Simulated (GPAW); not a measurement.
# Sn2Ir (Fm-3m) in GPAW: equation of state with r2SCAN

Aim: the equation of state of Sn2Ir with r2SCAN.

All numbers are computed with GPAW 26.7.0; they aren't measurements. Logs are shortened: lines on timing, memory, paths and dates and some standing lists are left out, and cuts for length are marked. The log counts tension as positive stress, the text compression.

## (1) Starting point

The structure is cubic, space group Fm-3m (No. 225). The conventional cell has a = 6.338 Å, b = 6.338 Å, c = 6.338 Å, α = 90.00°, β = 90.00°, γ = 90.00°. Around Ir (site symmetry m-3m) lie 8 Sn at 2.74 Å. Around Sn (site symmetry -43m) lie 4 Ir at 2.74 Å.

## (2) Equation of state, r2SCAN

The input, run.py:

```python
from ase import Atoms
from ase.eos import EquationOfState
from ase.io import Trajectory
from ase.units import GPa
from gpaw import GPAW, PW

atoms = Atoms(['Ir', 'Sn', 'Sn'],
              cell=[[0.0, 3.169, 3.169],
                    [3.169, 0.0, 3.169],
                    [3.169, 3.169, 0.0]],
              scaled_positions=[[0.0, 0.0, 0.0],
                                [0.75, 0.75, 0.75],
                                [0.25, 0.25, 0.25]],
              pbc=True)

traj = Trajectory('eos.traj', 'w')
volumes, energies = [], []
for x in [0.94, 0.96, 0.98, 1.0, 1.02, 1.04, 1.06]:
    a = atoms.copy()
    a.set_cell(atoms.cell * x**(1 / 3), scale_atoms=True)
    calc = GPAW(mode=PW(600),
                xc='MGGA_X_R2SCAN+MGGA_C_R2SCAN',
                kpts={'size': (7, 7, 7), 'gamma': True},
                occupations={'name': 'fermi-dirac', 'width': 0.05},
                nbands=36,
                convergence={'density': 1e-05, 'energy': 1e-05},
                maxiter=150,
                txt=f'eos-{x:.2f}.txt')
    a.calc = calc
    energies.append(a.get_potential_energy(force_consistent=True))
    volumes.append(a.get_volume())
    p = -a.get_stress()[:3].mean() / GPa
    calc.write(f'eos-{x:.2f}.gpw')
    traj.write(a)
    print(f'{x:.2f} {volumes[-1]:10.4f} A^3 {energies[-1]:14.6f} eV {p:9.3f} GPa', flush=True)

v0, e0, B = EquationOfState(volumes, energies, eos='birchmurnaghan').fit()
print(f'V0 = {v0:.4f} A^3, E0 = {e0:.6f} eV, B0 = {B / GPa:.2f} GPa')
```

Potentials or basis: GPAW PAW data sets (gpaw-data 1.2.1), pw.

The run is started by

```
> OMP_NUM_THREADS=1 python run.py
```

What it wrote:

```text
__  _  _
 | _ |_)|_||  |
 |__||  | ||/\| - 26.7.0

Input parameters:
  mode=PW(ecut=600.0),
  convergence={'density': 1e-05, 'energy': 1e-05},
  kpts=MonkhorstPack(size=(7, 7, 7), gamma=True),
  maxiter=150,
  nbands=36,
  occupations=Occupations(name='fermi-dirac', width=0.05),
  xc=XC(name='MGGA_X_R2SCAN+MGGA_C_R2SCAN')

Diagonalizing LCAO Hamiltonian
Converting LCAO to pw mode

                     Sn

            Sn

       Ir

Atoms  # Å, Bohr magnetons
|   | symbol |        x |        y |        z |    initial magnetic moments |
|---|--------|----------|----------|----------|-----------------------------|
| 0 |     Ir | 0.000000 | 0.000000 | 0.000000 | ( 0.0000,  0.0000,  0.0000) |
| 1 |     Sn | 4.656463 | 4.656463 | 4.656463 | ( 0.0000,  0.0000,  0.0000) |
| 2 |     Sn | 1.552154 | 1.552154 | 1.552154 | ( 0.0000,  0.0000,  0.0000) |

Unit cell  # Å
| periodic |        x |        y |        z |  lengths |    angles |
|----------|----------|----------|----------|----------|-----------|
|      yes | 0.000000 | 3.104308 | 3.104308 | 4.390155 | 60.000000 |
|      yes | 3.104308 | 0.000000 | 3.104308 | 4.390155 | 60.000000 |
|      yes | 3.104308 | 3.104308 | 0.000000 | 4.390155 | 60.000000 |

Number of symmetries: 48
Symmetry operations  # r_c * U_cc + t_c -> r_c
|    | kind |            matrix            |
|----|------|------------------------------|
|  0 |  σ   |  1, 0, 0,  1, 0,-1,  1,-1, 0 |
|  1 |  C2  |  1, 0, 0,  1,-1, 0,  1, 0,-1 |
|  2 |  E   |  1, 0, 0,  0, 1, 0,  0, 0, 1 |
|  3 |  σ   |  1, 0, 0,  0, 0, 1,  0, 1, 0 |
|  4 |  C4  |  1, 0,-1,  1, 0, 0,  1,-1, 0 |
|  5 |  S6  |  1, 0,-1,  1,-1, 0,  1, 0, 0 |
|  6 |  σ   |  1, 0,-1,  0, 1,-1,  0, 0,-1 |
|  7 |  C3  |  1, 0,-1,  0, 0,-1,  0, 1,-1 |
|  8 |  S6  |  1,-1, 0,  1, 0, 0,  1, 0,-1 |
|  9 |  C4  |  1,-1, 0,  1, 0,-1,  1, 0, 0 |
| 10 |  C3  |  1,-1, 0,  0,-1, 1,  0,-1, 0 |
| 11 |  σ   |  1,-1, 0,  0,-1, 0,  0,-1, 1 |
| 12 |  σ   |  0, 1, 0,  1, 0, 0,  0, 0, 1 |
| 13 |  C4  |  0, 1, 0,  0, 1,-1, -1, 1, 0 |
| 14 |  C3  |  0, 1, 0,  0, 0, 1,  1, 0, 0 |
| 15 |  S6  |  0, 1, 0, -1, 1, 0,  0, 1,-1 |
| 16 |  C2  |  0, 1,-1,  1, 0,-1,  0, 0,-1 |
| 17 |  σ   |  0, 1,-1,  0, 1, 0, -1, 1, 0 |
| 18 |  S4  |  0, 1,-1,  0, 0,-1,  1, 0,-1 |
| 19 |  C4  |  0, 1,-1, -1, 1, 0,  0, 1, 0 |
| 20 |  C3  |  0, 0, 1,  1, 0, 0,  0, 1, 0 |
| 21 |  σ   |  0, 0, 1,  0, 1, 0,  1, 0, 0 |
| 22 |  S6  |  0, 0, 1,  0,-1, 1, -1, 0, 1 |
| 23 |  C4  |  0, 0, 1, -1, 0, 1,  0,-1, 1 |
| 24 |  S4  |  0, 0,-1,  1, 0,-1,  0, 1,-1 |
| 25 |  C3  |  0, 0,-1,  0, 1,-1,  1, 0,-1 |
| 26 |  C2  |  0, 0,-1,  0,-1, 0, -1, 0, 0 |
| 27 |  S6  |  0, 0,-1, -1, 0, 0,  0,-1, 0 |
| 28 |  S4  |  0,-1, 1,  1,-1, 0,  0,-1, 0 |
| 29 |  C4  |  0,-1, 1,  0, 0, 1, -1, 0, 1 |
| 30 |  C2  |  0,-1, 1,  0,-1, 0,  1,-1, 0 |
| 31 |  σ   |  0,-1, 1, -1, 0, 1,  0, 0, 1 |
| 32 |  C3  |  0,-1, 0,  1,-1, 0,  0,-1, 1 |
| 33 |  S6  |  0,-1, 0,  0, 0,-1, -1, 0, 0 |
| 34 |  S4  |  0,-1, 0,  0,-1, 1,  1,-1, 0 |
| 35 |  C2  |  0,-1, 0, -1, 0, 0,  0, 0,-1 |
| 36 |  C2  | -1, 1, 0,  0, 1, 0,  0, 1,-1 |
| 37 |  S6  | -1, 1, 0,  0, 1,-1,  0, 1, 0 |
| 38 |  S4  | -1, 1, 0, -1, 0, 1, -1, 0, 0 |
| 39 |  C3  | -1, 1, 0, -1, 0, 0, -1, 0, 1 |
| 40 |  S6  | -1, 0, 1,  0, 0, 1,  0,-1, 1 |
| 41 |  C2  | -1, 0, 1,  0,-1, 1,  0, 0, 1 |
| 42 |  C3  | -1, 0, 1, -1, 1, 0, -1, 0, 0 |
| 43 |  S4  | -1, 0, 1, -1, 0, 0, -1, 1, 0 |
[... 67 lines left out ...]
    |------|--------|-------------|----------|
    |   6s |  2.000 |      -6.307 |    1.296 |
    |   5p |  6.000 |     -54.741 |    1.328 |
    |   6p |  0.000 |      -1.224 |    1.328 |
    |   5d |  7.000 |      -7.169 |    1.286 |
    |    s |        |      20.905 |    1.296 |
    |    d |        |      20.043 |    1.286 |

    Using partial waves for Ir as LCAO basis

  Sn:
    name:    Tin
    Z:       50.0
    valence: 14
    core:    36
    charge:  0.0  # [|e|]
    compensation charges:
      type: gauss
      rc: 0.38  # [Å]
      lmax: 2
    cutoffs:
      filter: 2.23  # [Å]
      core: 2.35  # [Å]
    projectors
    | kind |    occ | energy [eV] | rcut [Å] |
    |------|--------|-------------|----------|
    |   5s |  2.000 |     -10.538 |    1.201 |
    |   5p |  2.000 |      -3.696 |    1.270 |
    |   4d | 10.000 |     -25.845 |    1.185 |
    |    s |        |      16.674 |    1.201 |
    |    p |        |      23.515 |    1.270 |
    |    d |        |       1.367 |    1.185 |

    Using partial waves for Sn as LCAO basis

Reference energy: -820506.235950  # eV

eigensolver:
  PPCG
  Converge bands: occupied
  niter=2

density mixing:
  MSR1-Mixer
  Pratt-step length: 0.05
  Maximum mixing coefficient: 0.75
  Old densities: 10
  SVD Regularization: 0.005
  Good broyden scale: 1.0
  Trust region scale: 1.0
  Backstep threshold: 4.0
  History deletion threshold: 6.0
  Fourier metric: weight=20.0, sigma=0.015

occupation numbers:
  Fermi-Dirac:
    width: 0.0500  # eV

poisson solver:
  ecut: 4800.0  # eV

xc functional:
  name: MGGA_X_R2SCAN+MGGA_C_R2SCAN with 2 nearest neighbor stencil

convergence criteria:
- Maximum integral of absolute [dens]ity change: 1e-05 electrons / valence electron
- Maximum [total energy] change in last 3 cyles: 1e-05 eV / valence electron
- Maximum integral of absolute [eigenst]ate change: 4e-08 eV^2 / valence electron
maximum number of iterations: 150

SCF iterations
|iter     | |      energy | eigst |  dens |
|---------|-|-------------|-------|-------|
|iter:   1| |  -68.006406 | +0.40 |       |
|iter:   2| |  -63.074725 | -1.13 | -1.28 |
|iter:   3| |  -62.986458 | -1.26 | -1.31 |
|iter:   4| |  -62.706696 | -1.99 | -1.56 |
|iter:   5| |  -62.701329 | -2.81 | -2.00 |
|iter:   6| |  -62.701363 | -4.49 | -2.79 |
|iter:   7| |  -62.701514c| -4.63 | -3.00 |
|iter:   8| |  -62.701526c| -5.95 | -3.48 |
|iter:   9| |  -62.701530c| -7.35 | -4.55 |
|iter:  10| |  -62.701530c| -7.91c| -5.18c|

Converged in 10 steps
Energy contributions relative to reference atoms: (reference = -820506.235950)

Energy contributions:
  Kinetic:          54.323982
  Coulomb:         -45.923190
  Zero:             -0.501346
  External:          0.000000
  Xc:              -70.598271
  Entropy:          -0.005412
  Spinorbit:         0.000000
  ----------------------------
  Free energy:     -62.704236
  Extrapolated:    -62.701530

dipole moment: (-22.312207, -22.312207, -22.312207)  # |e|*Ang

Fermi level: 10.062
Eigenvalues  # (at kpt = [0.000, 0.000, 0.000])
| band index |      eig [eV] | occ [0-2] |
|------------|---------------|-----------|
|          0 |       -39.995 |     2.000 |
|        ... |               |           |
|         12 |       -11.763 |     2.000 |
|         13 |        -2.498 |     2.000 |
|         14 |         5.094 |     2.000 |
|         15 |         5.094 |     2.000 |
|         16 |         5.094 |     2.000 |
|         17 |         7.544 |     2.000 |
[... 8 lines left out ...]
|         26 |        14.993 |     0.000 |
|         27 |        14.993 |     0.000 |
|        ... |               |           |
|         35 |        28.408 |     0.000 |

No gap
No difference between direct/indirect transitions

Stress tensor  # eV/Ang^3
|         x |         y |         z |
|-----------|-----------|-----------|
| -0.073090 |  0.000000 |  0.000000 |
|  0.000000 | -0.073090 |  0.000000 |
|  0.000000 |  0.000000 | -0.073090 |

# Writing to eos-0.94.gpw (mode='')
```

stdout:

```text
0.94    59.8308 A^3     -62.704236 eV    11.710 GPa
0.96    61.1038 A^3     -62.782518 eV     7.922 GPa
0.98    62.3768 A^3     -62.832587 eV     4.543 GPa
1.00    63.6498 A^3     -62.857083 eV     1.535 GPa
1.02    64.9227 A^3     -62.859037 eV    -1.128 GPa
1.04    66.1957 A^3     -62.841120 eV    -3.461 GPa
1.06    67.4687 A^3     -62.805901 eV    -5.476 GPa
V0 = 64.4040 A^3, E0 = -62.860747 eV, B0 = 132.75 GPa
```

eos-0.98.txt:

```text
SCF iterations
|iter     | |      energy | eigst |  dens |
|---------|-|-------------|-------|-------|
|iter:   1| |  -68.234202 | +0.38 |       |
|iter:   2| |  -63.198332 | -1.13 | -1.28 |
|iter:   3| |  -63.037111 | -1.32 | -1.31 |
|iter:   4| |  -62.835618 | -2.15 | -1.62 |
|iter:   5| |  -62.830022 | -2.79 | -1.99 |
[... 43 lines left out ...]
|         26 |        14.376 |     0.000 |
|         27 |        14.376 |     0.000 |
|        ... |               |           |
|         35 |        27.647 |     0.000 |

No gap
No difference between direct/indirect transitions

Stress tensor  # eV/Ang^3
|         x |         y |         z |
|-----------|-----------|-----------|
| -0.028353 |  0.000000 | -0.000000 |
|  0.000000 | -0.028353 |  0.000000 |
| -0.000000 |  0.000000 | -0.028353 |

# Writing to eos-0.98.gpw (mode='')
```

It took 6.6 min on 1 thread of Intel Xeon 6975P-C (Granite Rapids), shared host; peak memory 1.4 GiB.

What came out:

```yaml
Equilibrium_volume: "21.47 Å³/atom (rough: see the caveat)"
Bulk_modulus: 133 GPa (rough)
```

Energy against volume, from the lowest point:
| volume (Å³/atom) | energy (meV/atom) |
| --- | --- |
| 19.944 | 51.60 |
| 20.368 | 25.51 |
| 20.792 | 8.82 |
| 21.217 | 0.65 |
| 21.641 | 0.00 |
| 22.065 | 5.97 |
| 22.490 | 17.71 |

Caveat: the PAW data sets were made with another functional, which shifts forces and pressure a little.
